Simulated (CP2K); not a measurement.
Runs of CP2K 2026.2 on GaN. Symmetry: F-43m, No. 216, cubic system. Conventional cell: a = 4.507 Å, b = 4.507 Å, c = 4.507 Å, α = 90.00°, β = 90.00°, γ = 90.00°. Ga (site symmetry -43m) is surrounded by 4 N at 1.95 Å. N (site symmetry -43m) is surrounded by 4 Ga at 1.95 Å. The cell is a database's computed one.

```csv
task,level,potentials or basis,spin,smearing,EPS_DEFAULT,k points reduced by the point group,NGRIDS,points a segment of the path (NPOINTS),bands added on the path,gap on the mesh (eV),pressure (GPa)
band structure,TB-mBJ,"POTENTIAL_UZH Ga GTH-PBE-q13, N GTH-PBE-q5; TZVP-MOLOPT-PBE-GTH basis",off,fermi-dirac 0.1 eV,1.0E-9,yes,5,6,2,1.46,-
band structure,PBEsol,"POTENTIAL_UZH Ga GTH-PBE-q13, N GTH-PBE-q5; TZVP-MOLOPT-PBE-GTH basis",off,fermi-dirac 0.01 eV,1.0E-10,yes,5,8,2,1.59,1.7
band structure,LDA,"GTH_POTENTIALS Ga GTH-PADE-q13, N GTH-PADE-q5; TZVP-MOLOPT-PBE-GTH basis",off,fermi-dirac 0.01 eV,1.0E-9,yes,5,8,4,(b),-4.2
band structure,PBE,"GTH_SOC_POTENTIALS Ga GTH-PBE-q13, N GTH-PBE-q5; TZVP-MOLOPT-PBE-GTH basis","SOC, no magnetisation",fermi-dirac 0.1 eV,1.0E-10,-,5,8,4,-,7.0
band structure,PBE,"POTENTIAL_UZH Ga GTH-PBE-q13, N GTH-PBE-q5; TZVP-MOLOPT-PBE-GTH basis",off,fermi-dirac 0.05 eV,1.0E-10,yes,4,8,4,(a),(c)
band structure,r2SCAN,"POTENTIAL_UZH Ga GTH-SCAN-q13, N GTH-SCAN-q5; TZVP-MOLOPT-SCAN-GTH basis",off,fermi-dirac 0.01 eV,1.0E-9,yes,4,6,6,2.02,0.4
```

Alike in all rows: cell as given; k mesh 10 × 10 × 10.

Question: Estimate the missing entries.

Answer: (a) 1.69; (b) 1.68; (c) 7.1.

Caveats: the basis of atomic orbitals isn't converged, which shifts pressures, moduli and gaps; the potentials were made for another functional, which shifts forces and pressure (some runs); the run breaks the cell's symmetry a little (some runs); this is a model potential without an energy functional, so only levels have meaning (some runs).

A k mesh can miss the band edges, and rows without SOC leave out spin-orbit coupling on Ga.

Wall-clock times with 2 atoms in the input: PBE band structure, 71 s; LDA band structure, 81 s; PBEsol band structure, 99 s; r2SCAN band structure, 2.2 min; PBE band structure with spin-orbit coupling, 3.2 min; TB-mBJ band structure, 3.6 min. They ran on 2 threads of AMD EPYC 9R14 (Zen 4). Launch command: `OMP_NUM_THREADS=2 cp2k.psmp -i gan_bands.inp -o gan_bands.out`. The times give a sense of scale, and aren't a controlled comparison. The hosts were shared with other jobs, which can slow a run.
